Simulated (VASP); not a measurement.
Crystal: CuPd (Skaergaardite).

```
Pd Cu
1.0
     2.98800    0.00000    0.00000
     0.00000    2.98800    0.00000
     0.00000    0.00000    2.98800
Pd Cu
1 1
Direct
  0.50000 0.50000 0.50000
  0.00000 0.00000 0.00000
```

```yaml
Program: VASP 6.6.1
Task: relaxation of cell and atoms
Functional: PBEsol
Potentials_or_basis: VASP PAW PBE potentials, release 64 (Pd, Cu)
Cutoff: 600 eV
k_mesh: 9 × 9 × 9
Occupations: fermi-dirac, width 0.05 eV
Spin: no spin polarisation
```

At the start: pressure -4.3 GPa; volume 13.34 Å³/atom.

Task: How do energy, volume and symmetry change on relaxing?

Result: Over 4 steps the energy falls by 4.6 meV/atom and the volume is 13.01 Å³/atom (-2.5 %); space group Pm-3m (No. 221, to 0.05 Å).

Step by step:
| step | energy change (eV) | largest force (eV/Å) | pressure (GPa) | volume (Å³) |
| --- | --- | --- | --- | --- |
| 1 | 0.0000 | 0.0000 | -4.32 | 26.68 |
| 2 | 0.0023 | 0.0000 | 4.88 | 25.31 |
| 3 | -0.0092 | 0.0000 | -0.19 | 26.04 |
| 4 | -0.0092 | 0.0000 | 0.02 | 26.01 |

Final structure:
```xyz
2
Lattice="2.9629 0.0000 0.0000 0.0000 2.9629 0.0000 0.0000 0.0000 2.9629" Properties=species:S:1:pos:R:3 pbc="T T T"
Pd    1.4815    1.4815    1.4815
Cu    0.0000    0.0000    0.0000
```

Caveat: the PAW data sets were made with another functional, which shifts forces and pressure a little.

Cost: the PBEsol cell relaxation behind this (2 atoms in its input) needed 33 s of wall time on one MPI rank of Intel Xeon Platinum 8488C (Sapphire Rapids). Launch command: `mpirun -np 1 vasp_std > vasp.out`. The host was shared with other jobs.
